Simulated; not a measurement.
An elastic constant from a strain scan in HgTe

Method: DFT PBE, scalar-relativistic, plane waves, PAW. Cutoff 420 eV, Γ-centred 10×10×8 k-points, Gaussian smearing of 0.15 eV. Spin–orbit coupling is left out, which can shift energies with elements as heavy as these. No spin polarisation. Energies are free energies at this smearing, counted from the undisturbed cell; pressure is positive in compression.

Reference structure (relaxed at this level; this form isn't the usual structure):

```yaml
crystal:
  lattice:
    - [2.96643, -3.47839, 0.00000]
    - [2.96643, 3.47839, 0.00000]
    - [0.00000, 0.00000, 5.87818]
  atoms:
    - { symbol: Hg, position: [0.33194, 0.66806, 0.75000] }
    - { symbol: Hg, position: [0.66806, 0.33194, 0.25000] }
    - { symbol: Te, position: [0.77075, 0.22925, 0.75000] }
    - { symbol: Te, position: [0.22925, 0.77075, 0.25000] }
```

The cell is strained by ε times the Voigt pattern (0, 0, 0, 0, 1, 0) (xx, yy, zz, yz, xz, xy; engineering shear) with fractional coordinates fixed. The cell holds 4 atoms in V0 = 121.31 Å³. The stress column is τ = (1/V0) dE/dε, got from the stress tensor σ (compression positive) at each point as −det(1 + εP) σ : P(1 + εP)⁻¹, with P the pattern as a tensor.

| ε | ΔE (meV/atom) | τ (GPa) |
| --- | --- | --- |
| -0.0525 | 3.706 | -0.746 |
| -0.0450 | 2.723 | -0.640 |
| -0.0375 | 1.890 | -0.533 |
| -0.0300 | 1.209 | -0.426 |
| -0.0225 | 0.680 | -0.320 |
| -0.0150 | 0.302 | -0.213 |
| -0.0075 | 0.075 | -0.106 |
| 0.0000 | 0.000 | 0.000 |
| 0.0075 | 0.075 | 0.106 |
| 0.0150 | 0.302 | 0.213 |
| 0.0225 | 0.680 | 0.320 |
| 0.0300 | 1.209 | 0.426 |
| 0.0375 | 1.890 | 0.533 |
| 0.0450 | 2.723 | 0.640 |
| 0.0525 | 3.706 | 0.746 |
| 0.0600 | ? | ? |

Question: Which combination of elastic constants does this scan measure, and how large is it?

Answer: For small ε, τ = τ0 + Kε with K = pᵀCp, which for this pattern is C55 in the Cartesian frame shown. The parabola through τ at ε = -0.0075, 0 and 0.0075 has slope K = 14.2 GPa at zero. The energies per cell, E = NΔE, of the wider pair ε = ±0.0300 give K = 2[E(ε₊)/ε₊ − E(ε₋)/ε₋]/[(ε₊ − ε₋)V0] = 14.2 GPa, in agreement. These are clamped-ion values.

Question: Predict the withheld row at ε = 0.0600 from the harmonic law, and compare.

Answer: ΔE = V0(τ0 ε + Kε²/2)/N = 4.836 meV/atom and τ = 0.85 GPa. The calculation gives 4.841 meV/atom and 0.85 GPa, a miss of 0.01 meV/atom at most, so the harmonic law still holds here.

In a metal these slopes depend on the k mesh and the smearing.

Cost: 9 of the runs behind this (PBE single point; inputs of 4 atoms) needed 17 to 27 s of wall time each (median 19 s), on one thread of AMD EPYC 9R45 (Zen 5). Launch command: `dft run input.yaml --threads 1 --pin off --max-ram 2560MiB --backend cpu --events-out ev --progress --plain --runs-dir out`. The hosts were shared, and the program was a development build.
